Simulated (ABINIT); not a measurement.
# InTe (Fm-3m) in ABINIT: settings compared

The runs below take InTe through equation of state, band structure, with rPW86PBE, PW91, BP86, AM05.

Program: ABINIT 10.8.3 (patched build). These are calculated values, not measurements. Logs are shortened: lines on timing, memory, paths and dates and some standing lists are left out, and cuts for length are marked. The log counts tension as positive stress, the text compression.

### 1 The crystal as given

It takes space group Fm-3m (No. 225, cubic). The conventional cell has a = 6.160 Å, b = 6.160 Å, c = 6.160 Å, α = 90.00°, β = 90.00°, γ = 90.00°. Te (site symmetry m-3m) has 6 In at 3.08 Å as nearest neighbours. In (site symmetry m-3m) is surrounded by 6 Te at 3.08 Å.

### 2 Equation of state, rPW86PBE

The input, run.abi:

```
# Datasets: one volume each
ndtset 7
getwfk -1
scalecart1 3*0.9795861087
scalecart2 3*0.9864848297
scalecart3 3*0.9932883884
scalecart4 3*1.0000000000
scalecart5 3*1.0066227096
scalecart6 3*1.0131594038
scalecart7 3*1.0196128224

# Pseudopotentials
pp_dirpath "./"
pseudos "Te.GGA_PBE-JTH.xml, In.GGA_PBE-JTH.xml"

# Structure
acell 4.3557777721 4.3557777721 4.3557777721 Angstrom
rprim
     0.0000000000     0.7071067812     0.7071067812
     0.7071067812     0.0000000000     0.7071067812
     0.7071067812     0.7071067812     0.0000000000
ntypat 2
znucl 52 49
natom 2
typat 1 2
xred
     0.5000000000     0.5000000000     0.5000000000
     0.0000000000     0.0000000000     0.0000000000

# Plane-wave basis
ecut 22.0
pawecutdg 44.0

# k points
kptopt 1
ngkpt 8 8 8
nshiftk 1
shiftk 0.0 0.0 0.0

# Exchange and correlation
ixc -144130

# Bands and occupations
nband 14
occopt 3
tsmear 0.05 eV

# SCF cycle
nstep 100
tolvrs 1.0e-9

# Output
iomode 3
prtwf 1
prtden 0
prteig 0
prtebands 0
enunit 1
```

Potentials or basis: JTH PAW PBE v2.0.

Run with:

```
> abinit run.abi > log 2>&1
```

run.abo:

```text
.Version 10.8.3 of ABINIT
 DATASET    1 : space group Fm -3 m (#225); Bravais cF (face-center cubic)
================================================================================
 Values of the parameters that define the memory need for DATASET  1.
     intxc =       0    ionmov =       0      iscf =      17    lmnmax =      18
     lnmax =       6     mgfft =      36  mpssoang =       3    mqgrid =    3001
     natom =       2  nloc_mem =       2    nspden =       1   nspinor =       1
    nsppol =       1      nsym =      48    n1xccc =       1    ntypat =       2
    occopt =       3   xclevel =       2
       mpw =        1847          nfft =       46656          nkpt =          29
 PAW method is used; the additional fine FFT grid is defined by:
   mgfftf=        50    nfftf =    125000
================================================================================
================================================================================
[... 71 lines left out ...]
 DATASET    7 : space group Fm -3 m (#225); Bravais cF (face-center cubic)
================================================================================
 Values of the parameters that define the memory need for DATASET  7.
     intxc =       0    ionmov =       0      iscf =      17    lmnmax =      18
     lnmax =       6     mgfft =      36  mpssoang =       3    mqgrid =    3001
     natom =       2  nloc_mem =       2    nspden =       1   nspinor =       1
    nsppol =       1      nsym =      48    n1xccc =       1    ntypat =       2
    occopt =       3   xclevel =       2
       mpw =        2070          nfft =       46656          nkpt =          29
 PAW method is used; the additional fine FFT grid is defined by:
   mgfftf=        54    nfftf =    157464
================================================================================
================================================================================

--------------------------------------------------------------------------------
------------- Echo of variables that govern the present computation ------------
--------------------------------------------------------------------------------
 -outvars: echo values of preprocessed input variables --------
            acell      8.2312270546E+00  8.2312270546E+00  8.2312270546E+00 Bohr
              amu      1.27600000E+02  1.14820000E+02
             ecut      2.20000000E+01 Hartree
           enunit           1
           getwfk          -1
              ixc     -144130
           jdtset        1    2    3    4    5    6    7
         kptrlatt        8    0    0      0    8    0      0    0    8
          kptrlen1     6.45055654E+01
          kptrlen2     6.49598450E+01
          kptrlen3     6.54078580E+01
          kptrlen4     6.58498164E+01
          kptrlen5     6.62859206E+01
          kptrlen6     6.67163608E+01
          kptrlen7     6.71413172E+01
            natom           2
            nband          14
           ndtset           7
            ngfft          36      36      36
          ngfftdg1         50      50      50
          ngfftdg2         50      50      50
          ngfftdg3         50      50      50
          ngfftdg4         50      50      50
          ngfftdg5         50      50      50
          ngfftdg6         50      50      50
          ngfftdg7         54      54      54
             nkpt          29
            nstep         100
             nsym          48
           ntypat           2
           occopt           3
        pawecutdg      4.40000000E+01 Hartree
         pawxcdev           0
           prtden           0
        prtebands           0
           prteig           0
            rprim1     0.0000000000E+00  6.9267198023E-01  6.9267198023E-01
                       6.9267198023E-01  0.0000000000E+00  6.9267198023E-01
                       6.9267198023E-01  6.9267198023E-01  0.0000000000E+00
            rprim2     0.0000000000E+00  6.9755011263E-01  6.9755011263E-01
                       6.9755011263E-01  0.0000000000E+00  6.9755011263E-01
                       6.9755011263E-01  6.9755011263E-01  0.0000000000E+00
            rprim3     0.0000000000E+00  7.0236095512E-01  7.0236095512E-01
                       7.0236095512E-01  0.0000000000E+00  7.0236095512E-01
                       7.0236095512E-01  7.0236095512E-01  0.0000000000E+00
            rprim4     0.0000000000E+00  7.0710678120E-01  7.0710678120E-01
                       7.0710678120E-01  0.0000000000E+00  7.0710678120E-01
                       7.0710678120E-01  7.0710678120E-01  0.0000000000E+00
            rprim5     0.0000000000E+00  7.1178974407E-01  7.1178974407E-01
                       7.1178974407E-01  0.0000000000E+00  7.1178974407E-01
                       7.1178974407E-01  7.1178974407E-01  0.0000000000E+00
            rprim6     0.0000000000E+00  7.1641188486E-01  7.1641188486E-01
[... 19 lines left out ...]
                       0.0000000000E+00  0.0000000000E+00  0.0000000000E+00
           xangst6     3.1205309638E+00  3.1205309638E+00  3.1205309638E+00
                       0.0000000000E+00  0.0000000000E+00  0.0000000000E+00
           xangst7     3.1404074930E+00  3.1404074930E+00  3.1404074930E+00
                       0.0000000000E+00  0.0000000000E+00  0.0000000000E+00
            xcart1     5.7015403436E+00  5.7015403436E+00  5.7015403436E+00
                       0.0000000000E+00  0.0000000000E+00  0.0000000000E+00
            xcart2     5.7416933590E+00  5.7416933590E+00  5.7416933590E+00
                       0.0000000000E+00  0.0000000000E+00  0.0000000000E+00
            xcart3     5.7812924959E+00  5.7812924959E+00  5.7812924959E+00
                       0.0000000000E+00  0.0000000000E+00  0.0000000000E+00
            xcart4     5.8203564679E+00  5.8203564679E+00  5.8203564679E+00
                       0.0000000000E+00  0.0000000000E+00  0.0000000000E+00
            xcart5     5.8589029985E+00  5.8589029985E+00  5.8589029985E+00
                       0.0000000000E+00  0.0000000000E+00  0.0000000000E+00
            xcart6     5.8969488889E+00  5.8969488889E+00  5.8969488889E+00
                       0.0000000000E+00  0.0000000000E+00  0.0000000000E+00
            xcart7     5.9345100856E+00  5.9345100856E+00  5.9345100856E+00
                       0.0000000000E+00  0.0000000000E+00  0.0000000000E+00
             xred      5.0000000000E-01  5.0000000000E-01  5.0000000000E-01
                       0.0000000000E+00  0.0000000000E+00  0.0000000000E+00
            znucl       52.00000   49.00000

================================================================================

 chkinp: Checking input parameters for consistency, jdtset=   1.

 chkinp: Checking input parameters for consistency, jdtset=   2.
[... 36 lines left out ...]
 getcut: wavevector=  0.0000  0.0000  0.0000  ngfft=  50  50  50
         ecut(hartree)=     44.000   => boxcut(ratio)=   2.07752

--- Pseudopotential description ------------------------------------------------
- pspini: atom type   1  psp file is ./Te.GGA_PBE-JTH.xml
 Pseudopotential format is: paw10
 basis_size (lnmax)=  4 (lmn_size=  8), orbitals=   0   0   1   1
 Spheres core radius: rc_sph= 2.31107438
 Shapefunction is SIN type: shapef(r)=[sin(pi*r/rshp)/(pi*r/rshp)]**2
 Radius for shape functions =  2.10488624
 Compensation charge density is not taken into account in XC energy/potential

- pspini: atom type   2  psp file is ./In.GGA_PBE-JTH.xml
 Pseudopotential format is: paw10
 basis_size (lnmax)=  6 (lmn_size= 18), orbitals=   0   0   1   1   2   2
 Spheres core radius: rc_sph= 2.50644782
 Shapefunction is BESSEL type: shapef(r,l)=aa(1,l)*jl(q(1,l)*r)+aa(2,l)*jl(q(2,l)*r)
 Radius for shape functions =  1.40569481
 Compensation charge density is not taken into account in XC energy/potential

   2.58042277E+03                                ecore*ucvol(ha*bohr**3)
--------------------------------------------------------------------------------

[... 1192 lines left out ...]
-Cartesian components of stress tensor (GPa)         [Pressure=  3.1665E+00 GPa]
- sigma(1 1)= -3.16650136E+00  sigma(3 2)=  0.00000000E+00
- sigma(2 2)= -3.16650136E+00  sigma(3 1)=  0.00000000E+00
- sigma(3 3)= -3.16650136E+00  sigma(2 1)=  0.00000000E+00

== END DATASET(S) ==============================================================
================================================================================

 -outvars: echo values of variables after computation  --------
            acell      8.2312270546E+00  8.2312270546E+00  8.2312270546E+00 Bohr
           etotal1    -6.6381836125E+01
           etotal2    -6.6384537311E+01
           etotal3    -6.6386823143E+01
           etotal4    -6.6388735912E+01
           etotal5    -6.6390310379E+01
           etotal6    -6.6391584215E+01
           etotal7    -6.6392581628E+01
            fcart1    -0.0000000000E+00 -0.0000000000E+00 -0.0000000000E+00
                      -0.0000000000E+00 -0.0000000000E+00 -0.0000000000E+00
            fcart2    -0.0000000000E+00 -0.0000000000E+00 -0.0000000000E+00
                      -0.0000000000E+00 -0.0000000000E+00 -0.0000000000E+00
            fcart3    -0.0000000000E+00 -0.0000000000E+00 -0.0000000000E+00
                      -0.0000000000E+00 -0.0000000000E+00 -0.0000000000E+00
            fcart4    -0.0000000000E+00 -0.0000000000E+00 -0.0000000000E+00
                      -0.0000000000E+00 -0.0000000000E+00 -0.0000000000E+00
            fcart5    -0.0000000000E+00 -0.0000000000E+00 -0.0000000000E+00
                      -0.0000000000E+00 -0.0000000000E+00 -0.0000000000E+00
[... 38 lines left out ...]
                       0.0000000000E+00  0.0000000000E+00  0.0000000000E+00
           xangst1     3.0171252148E+00  3.0171252148E+00  3.0171252148E+00
                       0.0000000000E+00  0.0000000000E+00  0.0000000000E+00
           xangst2     3.0383732755E+00  3.0383732755E+00  3.0383732755E+00
                       0.0000000000E+00  0.0000000000E+00  0.0000000000E+00
           xangst3     3.0593282363E+00  3.0593282363E+00  3.0593282363E+00
                       0.0000000000E+00  0.0000000000E+00  0.0000000000E+00
           xangst4     3.0800000001E+00  3.0800000001E+00  3.0800000001E+00
                       0.0000000000E+00  0.0000000000E+00  0.0000000000E+00
           xangst5     3.1003979456E+00  3.1003979456E+00  3.1003979456E+00
                       0.0000000000E+00  0.0000000000E+00  0.0000000000E+00
           xangst6     3.1205309638E+00  3.1205309638E+00  3.1205309638E+00
                       0.0000000000E+00  0.0000000000E+00  0.0000000000E+00
           xangst7     3.1404074930E+00  3.1404074930E+00  3.1404074930E+00
                       0.0000000000E+00  0.0000000000E+00  0.0000000000E+00
             xred      5.0000000000E-01  5.0000000000E-01  5.0000000000E-01
                       0.0000000000E+00  0.0000000000E+00  0.0000000000E+00
 Calculation completed.
```

Run time: 3 min. Hardware: 1 thread of Arm Neoverse V1, shared host; peak memory 0.18 GiB.

Results:

```yaml
Equilibrium_volume: "33.51 Å³/atom (rough: see the caveat)"
Bulk_modulus: 34 GPa (rough)
```

Energy against volume, from the lowest point:
```tsv
volume (Å³/atom)	energy (meV/atom)
27.465	146.20
28.049	109.45
28.634	78.35
29.218	52.32
29.802	30.90
30.387	13.57
30.971	0.00
```

Caveat: pressures at fixed basis lie under the slope of the energies; the minimum lies near or beyond the end of the volumes run; the PAW data sets were made with another functional, which shifts forces and pressure a little. The run has no spin-orbit coupling, so splittings on Te are missing.

### 3 Band structure, PW91

The input, run.abi:

```
ndtset 2

pp_dirpath "./"
pseudos "Te.GGA_PBE-JTH.xml, In.GGA_PBE-JTH.xml"

acell 3*1.0
rprim
     0.0000000000     5.8203564638     5.8203564638
     5.8203564638     0.0000000000     5.8203564638
     5.8203564638     5.8203564638     0.0000000000
ntypat 2
znucl 52 49
natom 2
typat 1 2
xcart
     5.8203564638     5.8203564638     5.8203564638
     0.0000000000     0.0000000000     0.0000000000

ecut 22.0
pawecutdg 44.0

ixc -109134

occopt 3
tsmear 0.05 eV

nstep 100

iomode 3
prtwf 0
prteig 0
prtebands 0
enunit 1
prtden1 1

kptopt1 1
ngkpt1 8 8 8
nshiftk1 1
shiftk1 0.0 0.0 0.0
nband1 14
tolvrs1 1.0e-9

iscf2 -2
getden2 1
nband2 20
nbdbuf2 4
tolwfr2 1.0e-11
kptopt2 -9
ndivsm2 8
prteig2 1
kptbounds2
     0.0000000000     0.0000000000     0.0000000000
     0.5000000000     0.0000000000     0.5000000000
     0.5000000000     0.2500000000     0.7500000000
     0.3750000000     0.3750000000     0.7500000000
     0.0000000000     0.0000000000     0.0000000000
     0.5000000000     0.5000000000     0.5000000000
     0.6250000000     0.2500000000     0.6250000000
     0.5000000000     0.2500000000     0.7500000000
     0.5000000000     0.5000000000     0.5000000000
     0.3750000000     0.3750000000     0.7500000000
```

Potentials or basis: JTH PAW PBE v2.0.

Run with:

```
> abinit run.abi > log 2>&1
```

It took 2.1 min on 1 thread of Arm Neoverse V1, shared host; peak memory 0.2 GiB.

Results (log left out):

```yaml
Free_energy: -1808.4360 eV
Pressure: 2.9 GPa
Band_gap_on_the_k_mesh: none (metal or under the smearing width)
Valence_electrons_inside_the_program's_atomic_spheres: Te 3.14; In 11.10
```

Levels at the corners of the path, in eV from the Fermi level:
```tsv
point	band 6	band 7	band 8	band 9	band 10	band 11	band 12	band 13	band 14	band 15
Γ	-12.73	-2.35	-1.72	-1.72	-1.72	5.38	5.38	5.38	5.58	5.58
X	-10.95	-5.33	-4.16	-3.35	-3.35	2.73	6.91	6.91	7.99	10.86
W	-10.96	-5.61	-4.52	-4.52	0.22	2.52	5.31	5.31	8.18	8.18
K	-11.02	-5.84	-4.90	-2.83	-1.54	3.98	4.71	5.85	6.73	9.49
Γ	-12.73	-2.35	-1.72	-1.72	-1.72	5.38	5.38	5.38	5.58	5.58
L	-11.56	-7.08	-1.46	-1.46	1.04	1.87	1.87	2.06	8.80	9.97
U	-11.02	-5.84	-4.90	-2.83	-1.54	3.98	4.71	5.85	6.73	9.49
W	-10.96	-5.61	-4.52	-4.52	0.22	2.52	5.31	5.31	8.18	8.18
L	-11.56	-7.08	-1.46	-1.46	1.04	1.87	1.87	2.06	8.80	9.97
K	-11.02	-5.84	-4.90	-2.83	-1.54	3.98	4.71	5.85	6.73	9.49
```

Caveat: the PAW data sets were made with another functional, which shifts forces and pressure a little; spin-orbit coupling is left out, which moves the levels of the heavy elements.

### 4 Equation of state, BP86

The input, run.abi:

```
# Datasets: one volume each
ndtset 7
getwfk -1
scalecart1 3*0.9795861087
scalecart2 3*0.9864848297
scalecart3 3*0.9932883884
scalecart4 3*1.0000000000
scalecart5 3*1.0066227096
scalecart6 3*1.0131594038
scalecart7 3*1.0196128224

# Pseudopotentials
pp_dirpath "./"
pseudos "Te.GGA_PBE-JTH.xml, In.GGA_PBE-JTH.xml"

# Structure
acell 4.3557777721 4.3557777721 4.3557777721 Angstrom
rprim
     0.0000000000     0.7071067812     0.7071067812
     0.7071067812     0.0000000000     0.7071067812
     0.7071067812     0.7071067812     0.0000000000
ntypat 2
znucl 52 49
natom 2
typat 1 2
xred
     0.5000000000     0.5000000000     0.5000000000
     0.0000000000     0.0000000000     0.0000000000

# Plane-wave basis
ecut 22.0
pawecutdg 44.0

# k points
kptopt 1
ngkpt 8 8 8
nshiftk 1
shiftk 0.0 0.0 0.0

# Exchange and correlation
ixc -106132

# Bands and occupations
nband 14
occopt 3
tsmear 0.00183747

# SCF cycle
nstep 100
tolvrs 1.0e-9

# Output
iomode 3
prtwf 1
prtden 0
prteig 0
prtebands 0
```

Run with:

```
> abinit run.abi > log 2>&1
```

It took 2.9 min on 1 thread of Arm Neoverse V1, shared host; peak memory 0.18 GiB.

It converged, with:

```yaml
Equilibrium_volume: "31.50 Å³/atom (rough: see the caveat)"
Bulk_modulus: 39 GPa (rough)
```

Energy against volume, from the lowest point:
```tsv
volume (Å³/atom)	energy (meV/atom)
27.465	81.36
28.049	56.76
28.634	37.25
29.218	22.24
29.802	11.32
30.387	4.01
30.971	0.00
```

Caveat: pressures at fixed basis lie under the slope of the energies; the minimum lies near or beyond the end of the volumes run; the PAW data sets were made with another functional, which shifts forces and pressure a little. The run has no spin-orbit coupling, so splittings on Te are missing.

### 5 Band structure, AM05, spin-orbit coupling, no magnetisation

The input, run.abi:

```
# Datasets: ground state, then fixed potential
ndtset 2

# Pseudopotentials
pp_dirpath "./"
pseudos "Te.GGA_PBE-JTH.xml, In.GGA_PBE-JTH.xml"

# Structure
acell 8.231227049 8.231227049 8.231227049
rprim
     0.0000000000     0.7071067812     0.7071067812
     0.7071067812     0.0000000000     0.7071067812
     0.7071067812     0.7071067812     0.0000000000
ntypat 2
znucl 52 49
natom 2
typat 1 2
xred
     0.5000000000     0.5000000000     0.5000000000
     0.0000000000     0.0000000000     0.0000000000

# Plane-wave basis
ecut 22.0
pawecutdg 44.0

# Exchange and correlation
ixc -120135

# Bands and occupations
occopt 3
tsmear 0.00183747

# Spin
nspinor 2
nspden 1
pawspnorb 1

# SCF cycle
nstep 100

# Output
iomode 3
prtwf 0
prteig 0
prtebands 0
enunit 1
prtden1 1

# Dataset 1
kptopt1 4
ngkpt1 8 8 8
nshiftk1 1
shiftk1 0.0 0.0 0.0
nband1 28
tolvrs1 1.0e-9

# Dataset 2: bands along G-X-W-K-G-L-U-W-L-K
iscf2 -2
getden2 1
nband2 40
nbdbuf2 8
tolwfr2 1.0e-11
kptopt2 -9
ndivsm2 5
prteig2 1
prtvol2 -3
kptbounds2
     0.0000000000     0.0000000000     0.0000000000
     0.5000000000     0.0000000000     0.5000000000
     0.5000000000     0.2500000000     0.7500000000
     0.3750000000     0.3750000000     0.7500000000
     0.0000000000     0.0000000000     0.0000000000
     0.5000000000     0.5000000000     0.5000000000
     0.6250000000     0.2500000000     0.6250000000
     0.5000000000     0.2500000000     0.7500000000
     0.5000000000     0.5000000000     0.5000000000
     0.3750000000     0.3750000000     0.7500000000
```

Run with:

```
> abinit run.abi > log 2>&1
```

It took 6.7 min on 1 thread of Arm Neoverse V1, shared host; peak memory 0.31 GiB.

The run converged. Its results:

| Item | Value |
| --- | --- |
| Free energy | -1806.3191 eV |
| Pressure | 0.5 GPa |
| Band gap on the k mesh | none (metal or under the smearing width) |
| Valence electrons inside the program's atomic spheres | Te 3.13; In 11.10 |

Levels at the corners of the path, in eV from the Fermi level:
| point | band 16 | band 17 | band 18 | band 19 | band 20 | band 21 | band 22 | band 23 | band 24 | band 25 |
| --- | --- | --- | --- | --- | --- | --- | --- | --- | --- | --- |
| Γ | -2.31 | -1.43 | -1.43 | -1.43 | -1.43 | 4.86 | 4.86 | 5.50 | 5.50 | 5.50 |
| X | -4.15 | -3.60 | -3.60 | -3.15 | -3.15 | 2.66 | 2.66 | 6.52 | 6.52 | 7.25 |
| W | -4.66 | -4.44 | -4.44 | 0.22 | 0.22 | 2.48 | 2.48 | 5.15 | 5.15 | 5.36 |
| K | -4.94 | -2.86 | -2.86 | -1.53 | -1.53 | 3.89 | 3.89 | 4.70 | 4.70 | 5.84 |
| Γ | -2.31 | -1.43 | -1.43 | -1.43 | -1.43 | 4.86 | 4.86 | 5.50 | 5.50 | 5.50 |
| L | -1.77 | -1.19 | -1.19 | 0.96 | 0.96 | 1.72 | 1.72 | 1.98 | 1.98 | 2.09 |
| U | -4.94 | -2.86 | -2.86 | -1.53 | -1.53 | 3.89 | 3.89 | 4.70 | 4.70 | 5.84 |
| W | -4.66 | -4.44 | -4.44 | 0.22 | 0.22 | 2.48 | 2.48 | 5.15 | 5.15 | 5.36 |
| L | -1.77 | -1.19 | -1.19 | 0.96 | 0.96 | 1.72 | 1.72 | 1.98 | 1.98 | 2.09 |
| K | -4.94 | -2.86 | -2.86 | -1.53 | -1.53 | 3.89 | 3.89 | 4.70 | 4.70 | 5.84 |

Caveat: the PAW data sets were made with another functional, which shifts forces and pressure a little.

### 6 Overview

```csv
task,level,spin,gap on the mesh (eV),pressure (GPa)
equation of state,rPW86PBE,off,-,-
band structure,PW91,off,none,2.9
equation of state,BP86,off,-,-
band structure,AM05,"SOC, no magnetisation",none,0.5
```

Alike in all rows: potentials or basis JTH PAW PBE v2.0; cell as given; k mesh 8 × 8 × 8; cutoff (eV) 599; smearing fermi-dirac 0.05 eV.

Caveats: the PAW data sets were made with another functional, which shifts forces and pressure a little; pressures at fixed basis lie under the slope of the energies (some runs); the minimum lies near or beyond the end of the volumes run (some runs); spin-orbit coupling is left out, which moves the levels of the heavy elements (some runs).

Absolute energies hang on the potentials; compare differences alone.
